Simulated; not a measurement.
TiAu:

```
Au Ti
1.0
     2.98648    0.00000    0.00000
    -1.49324    2.58636    0.00000
     0.00000    0.00000    4.55402
Au Ti
1 1
Direct
  0.33333 0.66667 0.50000
  0.00000 0.00000 0.00000
```

Measurements of this composition are mostly on another form, of space group No. 51.

Base run:

| Quantity | Value |
| --- | --- |
| Program | unnamed code |
| Functional | PBE |
| Potentials or basis | all-electron LAPW, scalar-relativistic |
| Cutoff | 238 eV (chosen from the basis error) |
| Basis error allowed | 0.001 eV/atom |
| k mesh | 10 × 10 × 6 |
| Occupations | fermi-dirac, width 0.05 eV |
| Spin | no spin polarisation |

Its results: pressure -1.2 GPa.

Q: The run is repeated on the same cell with these changes: functional from PBE to PBEsol. What comes out?

A: Pressure -7.3 GPa.

PBEsol binds more tightly than PBE, so the same cell stands under less pressure.

Wall times with 2 atoms in the input: PBEsol band structure, 22 s; PBE band structure, 22 s. They ran on one thread of Intel Xeon Platinum 8488C (Sapphire Rapids). Each time covers all that its run computed. The hosts were shared, so the times are rough. The program was a development build.
